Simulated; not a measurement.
Crystal: BaHCl.

```
CELL_PARAMETERS angstrom
4.40800 0.00000 0.00000
0.00000 4.40800 0.00000
0.00000 0.00000 7.20200
ATOMIC_POSITIONS crystal
Ba 0.50000 0.00000 0.78500
Ba 0.00000 0.50000 0.21500
Cl 0.50000 0.00000 0.35000
Cl 0.00000 0.50000 0.65000
H 0.50000 0.50000 0.00000
H 0.00000 0.00000 0.00000
```

Base run:

- Program: an electronic-structure code
- Functional: r2SCAN
- Potentials or basis: all-electron LAPW, scalar-relativistic
- Cutoff: 136 eV (chosen from the basis error)
- Basis error allowed: 0.002 eV/atom
- k mesh: 6 × 6 × 4
- Occupations: fermi-dirac, width 0.05 eV
- Spin: no spin polarisation

Its results: band gap on the k mesh 3.65 eV, direct; pressure 0.1 GPa; largest force 0.367 eV/Å.

Question: The run is repeated on the same cell with these changes: functional from r2SCAN to PBEsol. What comes out?

Answer: Band gap on the k mesh 3.11 eV, direct; pressure -1.6 GPa; largest force 0.283 eV/Å.

r2SCAN gives the wider gap, since meta-GGAs in the generalised Kohn-Sham scheme recover part of the derivative discontinuity.

Caveats: spin-orbit coupling is left out, which moves the levels of the heavy elements.

Wall-clock times with 6 atoms in the input: PBEsol band structure, 22 s; r2SCAN band structure, 24 s. They ran on 4 threads of Intel Xeon at 2.5 GHz (Skylake/Cascade Lake). Each time covers all that its run computed. The hosts were shared, so the times are rough. The program was a development build.
